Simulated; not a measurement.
**Pb on a Cd site in CdTe, calculated**

Level of theory: PBEsol, no spin polarisation, scalar-relativistic; plane waves to 420 eV (PAW set soft_2), k-mesh 2×2×2 shifted by half a step.

The relaxed host crystal (Kohn–Sham gap 0.65 eV):

```yaml
crystal:
  lattice:
    - [0.00000, 3.24554, 3.24554]
    - [3.24554, 0.00000, 3.24554]
    - [3.24554, 3.24554, 0.00000]
  atoms:
    - { symbol: Cd, position: [0.00000, 0.00000, 0.00000] }
    - { symbol: Te, position: [0.25000, 0.25000, 0.25000] }
```

Supercell of 32 atoms, rows of the matrix [[1,-3,1],[-3,1,1],[1,1,-3]] times the cell vectors; Pb on a Cd site at (0.000, 0.000, 0.000) in fractions of the cell above. Atoms are relaxed at the host's cell.

Distances from the Pb atom (Å), by shell of the perfect crystal:

| shell | perfect crystal | relaxed, charge 0 |
| --- | --- | --- |
| 4 Te | 2.81 | 3.06 |

```csv
charge,gap of the cell on the mesh (eV),carriers
0,1.52,none in the bands
```

On this mesh the host's own supercell has a gap of 2.28 eV.

Formation energy of the neutral defect: 0.93 eV, taking atoms from and to the elements' standard states (no corrections for gases), so it belongs to those chemical potentials alone.

Caveats: semilocal functionals make gaps too small, which shifts levels too; small supercell, so energies and levels can be off by tenths of an eV; the atoms kept the symmetry of the start, so a distorted state could lie lower.

Replacing Cd by Pb pushes the four neighbouring Te atoms outwards, from 2.81 to 3.06 Å. This fits an isovalent substitution in which Pb is divalent and keeps its 6s pair: the ion is larger than Cd²⁺, and the filled antibonding combination of Pb 6s with Te 5p weakens the bonds further. The absence of carriers in the neutral cell agrees with this electron count.

The sampled gap falls from 2.28 to 1.52 eV, which suggests Pb-derived states near the band edges, either the occupied 6s–5p antibonding state or empty Pb 6p states. The gap alone can't tell these apart. Nor does it place a level in the true gap, since the shifted mesh misses the zone centre, where CdTe has its direct gap.

The formation energy of 0.93 eV refers to Cd-rich conditions, which are unfavourable for filling a Cd site; a lower Cd chemical potential would reduce the cost at fixed Pb chemical potential, though precipitation of PbTe limits the Pb supply. Whether Pb acts as a deep donor remains open without the positive charge states.

Cost: 4 of the runs behind this (inputs of 2 to 32 atoms) needed 2.3 to 98 s of wall time each, on 8 threads of Arm Neoverse V2. For example: PBEsol cell relaxation (2 atoms), 4.3 s; PBEsol single point (32 atoms), 25 s; PBEsol relaxation (32 atoms), 98 s. Launch command: `dft run input.yaml --threads 8 --pin off --max-ram 16384MiB --backend cpu --events-out ev --progress --plain --runs-dir out`. This isn't a like-for-like benchmark. The machines were shared, so the times are rough. The program was a development build.
